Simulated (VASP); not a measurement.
# Find the fault: CdS, RPA pressure from two volumes

CdS, Fm-3m (no. 225), 2 atoms in the cell. PBE, RPA total energies; PAW potentials Cd_GW, S_GW (PBE set).

The run ends normally, but its results are wrong: RPA pressure 4.18 in place of -5.88 GPa.

The input:

INCAR.step1:
```
SYSTEM = CdS
ISMEAR = 0 ; SIGMA = 0.05
EDIFF = 1E-8 ; PREC = Accurate
LASPH = .TRUE. ; LREAL = .FALSE.
LCHARG = .FALSE. ; ENCUT = 300
GGA = PE ; LWAVE = .TRUE.
ALGO = Normal ; KPAR = 4
```

INCAR.step2:
```
SYSTEM = CdS
ISMEAR = 0 ; SIGMA = 0.05
EDIFF = 1E-8 ; PREC = Accurate
LASPH = .TRUE. ; LREAL = .FALSE.
LCHARG = .FALSE. ; ENCUT = 300
GGA = PE ; ALGO = Eigenval
NELM = 1 ; LWAVE = .FALSE.
PRECFOCK = Normal ; LHFCALC = .TRUE.
AEXX = 1.0 ; ALDAC = 0.0
AGGAC = 0.0 ; HFRCUT = -1
KPAR = 4
```

INCAR.step3:
```
SYSTEM = CdS
ISMEAR = 0 ; SIGMA = 0.05
EDIFF = 1E-8 ; PREC = Accurate
LASPH = .TRUE. ; LREAL = .FALSE.
LCHARG = .FALSE. ; ENCUT = 300
GGA = PE ; ALGO = ACFDT
NOMEGA = 2 ; LWAVE = .FALSE.
PRECFOCK = Normal ; ESF_SPLINES = .TRUE.
```

KPOINTS.step1:
```
Automatic mesh
0
Gamma
  6 6 6
  0 0 0
```

KPOINTS.step3:
```
Automatic mesh
0
Gamma
  2 2 2
  0 0 0
```

POSCAR.step1:
```
CdS
1.0
    0.0000000000      2.7254315530      2.7254315530
    2.7254315530      0.0000000000      2.7254315530
    2.7254315530      2.7254315530      0.0000000000
Cd S
1 1
Direct
    0.0000000000      0.0000000000      0.0000000000
    0.5000000000      0.5000000000      0.5000000000
```

POSCAR.step4:
```
CdS
1.0
    0.0000000000      2.7805056145      2.7805056145
    2.7805056145      0.0000000000      2.7805056145
    2.7805056145      2.7805056145      0.0000000000
Cd S
1 1
Direct
    0.0000000000      0.0000000000      0.0000000000
    0.5000000000      0.5000000000      0.5000000000
```

Commands (each step's output is kept before the next begins):
```
cat potpaw_PBE.64/Cd_GW/POTCAR potpaw_PBE.64/S_GW/POTCAR > POTCAR
cp INCAR.step1 INCAR
cp KPOINTS.step1 KPOINTS
cp POSCAR.step1 POSCAR
mpirun -np 4 vasp_std > vasp.out
cp INCAR.step2 INCAR
mpirun -np 4 vasp_std > vasp.out
rm WAVECAR CHG
cp INCAR.step3 INCAR
cp KPOINTS.step3 KPOINTS
mpirun -np 4 vasp_std > vasp.out
rm WAVECAR CHG
cp INCAR.step1 INCAR
cp KPOINTS.step1 KPOINTS
cp POSCAR.step4 POSCAR
mpirun -np 4 vasp_std > vasp.out
cp INCAR.step2 INCAR
mpirun -np 4 vasp_std > vasp.out
rm WAVECAR CHG
cp INCAR.step3 INCAR
cp KPOINTS.step3 KPOINTS
mpirun -np 4 vasp_std > vasp.out
```

## Answer

Cause: far too few frequency points.

Changes that mend it:
```
(steps 3 and 6)
- NOMEGA = 2
+ NOMEGA = 12
```

The working inputs serve as the yardstick here. Their own meshes and cutoffs needn't be converged.

Run times: 3 timed runs behind this (inputs of 2 atoms) took 2.5 min to 3.2 h of wall time each, on 4 MPI ranks of Intel Xeon Platinum 8488C (Sapphire Rapids). Of these: PBE relaxation, 3.2 h. The hosts were shared with other jobs.
